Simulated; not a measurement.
# FeNi (Tetrataenite): single point with PBE

Crystal: FeNi (Tetrataenite).

```
Ni Fe
1.0
     2.53300    0.00000    0.00000
     0.00000    2.53300    0.00000
     0.00000    0.00000    3.58200
Ni Fe
1 1
Direct
  0.50000 0.50000 0.50000
  0.00000 0.00000 0.00000
```

```
Program             : unnamed code
Task                : single point
Functional          : PBE
Potentials or basis : built-in PAW
Cutoff              : 420 eV (not typed: the program's choice for these potentials)
k mesh              : 10 × 10 × 8
Occupations         : fermi-dirac, width 0.05 eV
Spin                : collinear spin, ferromagnetic start
Starting moments    : [1.0, 3.0] μB
```

- Pressure: -2.5 GPa
- Band gap on the k mesh: none (metal or under the smearing width)
- Net moment: 3.31 μB per cell
- Absolute moment: 3.61 μB per cell
- Site moments: Ni +0.70; Fe +2.71 μB

Levels at points of the mesh, in eV from the Fermi level:
Spin up:
```csv
k point,band 17,band 18,band 19,band 20,band 21,band 22
"(0.00, 0.00, 0.00)",-0.72,-0.50,-0.50,2.28,9.00,14.18
"(0.00, 0.00, -0.50)",-1.62,-1.62,-1.19,-1.02,18.40,18.40
"(0.00, -0.50, 0.00)",-1.50,-1.44,0.64,1.17,11.18,11.22
"(0.00, -0.50, -0.50)",-0.65,-0.65,-0.40,-0.33,5.42,5.90
"(-0.50, -0.50, 0.00)",-0.50,-0.21,2.31,2.31,8.80,9.19
"(-0.50, -0.50, -0.50)",-0.73,-0.21,7.53,7.53,7.56,7.56
```
Spin down:
| k point | band 12 | band 13 | band 14 | band 15 | band 16 | band 17 | band 18 | band 19 | band 20 | band 21 |
| --- | --- | --- | --- | --- | --- | --- | --- | --- | --- | --- |
| (0.00, 0.00, 0.00) | -1.32 | -1.32 | -0.86 | -0.46 | 0.40 | 1.66 | 1.66 | 2.08 | 2.37 | 10.03 |
| (0.00, 0.00, -0.50) | -1.61 | -1.31 | -0.94 | -0.94 | -0.40 | 0.32 | 0.87 | 0.87 | 2.01 | 18.59 |
| (0.00, -0.50, 0.00) | -2.12 | -1.42 | -1.18 | -0.90 | -0.73 | 0.84 | 1.22 | 1.48 | 3.42 | 11.72 |
| (0.00, -0.50, -0.50) | -1.51 | -1.23 | -0.52 | -0.43 | -0.26 | 0.56 | 1.47 | 1.62 | 1.85 | 6.56 |
| (-0.50, -0.50, 0.00) | -3.23 | 0.39 | 0.69 | 1.41 | 1.41 | 1.75 | 2.36 | 2.36 | 2.39 | 9.84 |
| (-0.50, -0.50, -0.50) | -2.42 | -1.52 | -1.52 | -0.73 | 0.39 | 1.24 | 2.39 | 8.07 | 8.07 | 8.19 |

It took 3.3 s on 2 threads of Intel(R) Xeon(R) 6975P-C (Granite Rapids) (shared host), peak memory 0.46 GiB.
